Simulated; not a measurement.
## CuAu: the effect of functional

CuAu:

```xyz
2
Lattice="1.4236 0.8219 4.1986 -1.4236 0.8219 4.1986 0.0000 -1.6438 4.1986" Properties=species:S:1:pos:R:3 pbc="T T T"
Au    0.0000    0.0000    0.0000
Cu    0.0000    0.0000    6.2980
```

The cell comes from a database or a generator and needn't be the stable form of this composition.

The cell isn't the ideal one: volume scaled by 0.96.

Alike in all runs:

* Program: an electronic-structure code
* Task: single point
* Potentials or basis: all-electron LAPW, scalar-relativistic
* Cutoff: 282 eV (chosen from the basis error)
* Basis error allowed: 0.001 eV/atom
* k mesh: 11 × 11 × 11
* Occupations: fermi-dirac, width 0.05 eV
* Spin: no spin polarisation

Q: One run gave: pressure -2.6 GPa. Which functional did it use?
A. LDA
B. PBEsol
C. r2SCAN

A: B.

```csv
functional,pressure (GPa)
LDA,-7.6
PBEsol,-2.6
r2SCAN,1.0
```

Time and hardware: 3 timed runs behind this (inputs of 2 atoms) took 64 to 80 s of wall time each, on one thread of Intel Xeon at 2.7 GHz. The hosts were shared with other jobs. The program was a development build.
